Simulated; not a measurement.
Runs of the program on YNiC2. Symmetry: Amm2, No. 38, orthorhombic system. Conventional cell: a = 3.611 Å, b = 4.486 Å, c = 5.982 Å, α = 90.00°, β = 90.00°, γ = 90.00°. Y (site symmetry mm2) has 8 C at 2.64 to 2.67 Å and 6 Ni at 2.95 Å as nearest neighbours. Around Ni (site symmetry mm2) lie 4 C at 1.93 to 1.98 Å. Around C (site symmetry m) lie 1 C at 1.37 Å. The cell is a database's computed one.

| spin | fixed moment (μB) | pressure (GPa) | moment (μB) | largest force (eV/Å) |
| --- | --- | --- | --- | --- |
| collinear, ferromagnetic start | 0.2 | -3.5 | 0.20 | 0.15 |
| collinear, ferromagnetic start | 1.2 | -1.9 | 1.20 | 0.41 |
| collinear, ferromagnetic start | 1.5 | -1.1 | 1.50 | (b) |
| collinear, program default start | 0.0 | -3.6 | 0.00 | 0.14 |
| collinear, ferromagnetic start | 2.0 | 0.9 | 2.00 | 1.00 |
| collinear, ferromagnetic start | 0.8 | -3.0 | 0.80 | 0.24 |
| collinear, ferromagnetic start | 1.0 | -2.5 | 1.00 | (a) |
| collinear, ferromagnetic start | 0.5 | -3.3 | 0.50 | 0.19 |

Alike in all rows: task single point; level PBEsol; potentials or basis built-in PAW; cell as given; k mesh 6 × 6 × 6; cutoff (eV) 420; smearing fermi-dirac 0.05 eV.

Fill in the values left out.

(a) 0.28; (b) 0.62.

Caveats: the total moment is fixed, so each spin has its own Fermi level; the PAW data sets come from PBE, with cores solved anew for the run's functional, which leaves a small shift of forces and pressure; the thresholds are loose for stress.

Timing: 8 timed runs behind this (PBEsol single point; inputs of 4 atoms) took 4.8 to 9.3 s of wall time each (median 7 s), on 2 threads of Intel Xeon Platinum 8375C (Ice Lake). Launch command: `dft run input.yaml --threads 2 --pin off --max-ram 5632MiB --backend cpu --events-out ev --progress --plain --runs-dir out`. The hosts were shared, so the times are rough. The program was a development build.
